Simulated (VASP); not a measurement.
# CaGe: single point with PBE

The system is CaGe.

```
CELL_PARAMETERS angstrom
2.27940 -5.38724 0.00000
2.27940 5.38724 0.00000
0.00000 0.00000 4.02399
ATOMIC_POSITIONS crystal
Ca 0.63613 0.36387 0.75000
Ca 0.36387 0.63613 0.25000
Ge 0.92457 0.07543 0.75000
Ge 0.07543 0.92457 0.25000
```

The cell comes from a database or a generator and needn't be the stable form of this composition.

```json
{
 "Program": "VASP 6.6.1",
 "Task": "single point",
 "Functional": "PBE",
 "Potentials or basis": "VASP PAW PBE potentials, release 64 (Ca_sv, Ge_d)",
 "Cutoff": "520 eV",
 "k mesh": "4 × 4 × 4",
 "Occupations": "gaussian, width 0.1 eV",
 "Spin": "no spin polarisation"
}
```

```
Pressure               : 0.9 GPa
Largest force          : 0.049 eV/Å
Band gap on the k mesh : none (metal or under the smearing width)
```

Forces on the atoms (eV/Å):
```
Ca   0.000  0.008  0.000
Ca   0.000 -0.008  0.000
Ge   0.000  0.049  0.000
Ge   0.000 -0.049  0.000
```

Stress tensor (GPa, compression positive):
```
0.54 0.00 0.00
0.00 0.41 0.00
0.00 0.00 1.88
```

Levels at points of the mesh, in eV from the Fermi level:
| k point | band 21 | band 22 | band 23 | band 24 | band 25 | band 26 | band 27 | band 28 |
| --- | --- | --- | --- | --- | --- | --- | --- | --- |
| (0.00, 0.00, 0.00) | -2.68 | -2.06 | -1.56 | -0.17 | 0.71 | 0.89 | 2.43 | 2.59 |
| (0.50, 0.00, 0.00) | -4.06 | -2.35 | -1.86 | -0.95 | 0.87 | 1.41 | 1.87 | 2.88 |
| (0.50, 0.50, 0.00) | -1.99 | -1.61 | -1.09 | -0.38 | 0.00 | 1.88 | 2.11 | 2.13 |
| (0.00, 0.00, 0.50) | -2.69 | -2.69 | -1.29 | -1.29 | -0.29 | -0.29 | 2.58 | 2.58 |
| (0.50, 0.00, 0.50) | -2.90 | -2.90 | -2.04 | -2.04 | 0.25 | 0.25 | 3.29 | 3.29 |
| (0.50, 0.50, 0.50) | -3.71 | -3.71 | -1.06 | -1.06 | 1.07 | 1.07 | 2.59 | 2.59 |

It took 110 s on 1 thread of Intel(R) Xeon(R) Platinum 8488C (Sapphire Rapids), with other jobs on the host, peak memory 0.27 GiB.

Caveat: the k mesh is coarse (spacing up to 0.39 Å⁻¹), so the values aren't converged.
